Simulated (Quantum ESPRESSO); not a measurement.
Crystal: ZnSe (Stilleite).

```
CELL_PARAMETERS angstrom
0.00000 2.83380 2.83380
2.83380 0.00000 2.83380
2.83380 2.83380 0.00000
ATOMIC_POSITIONS crystal
Se 0.75000 0.75000 0.75000
Zn 0.00000 0.00000 0.00000
```

Base run:

```yaml
Program: Quantum ESPRESSO 7.5
Functional: BLYP
Potentials_or_basis: PseudoDojo 0.4.1 SR PBE standard
Cutoff: 1170 eV
Density_cutoff: 4680 eV
k_mesh: 8 × 8 × 8
Occupations: fermi-dirac, width 0.05 eV
Spin: no spin polarisation
```

Its results: band gap on the k mesh 1.21 eV, direct.

Q: After a change of settings the same cell gave: band gap on the k mesh 1.12 eV, direct. Which change was it?
A. functional from BLYP to PBE; potentials or basis from PseudoDojo 0.4.1 SR PBE standard to PseudoDojo 0.5 SR PBE standard
B. functional from BLYP to r2SCAN; potentials or basis from PseudoDojo 0.4.1 SR PBE standard to SG15 PBE 1.2; cutoff from 1170 eV to 952 eV; density cutoff from 4680 eV to 3810 eV; valence electrons from 36 to 26
C. functional from BLYP to vdW-DF3-opt1

A: C.

Not every run made on this cell is shown here.

Time and hardware: 6 timed runs behind this (inputs of 2 atoms) needed 76 s to 11 min of wall time each (median 3.4 min), on one thread of various AMD EPYC, Arm Neoverse and Intel Xeon processors. The hosts were shared, so the times are rough.
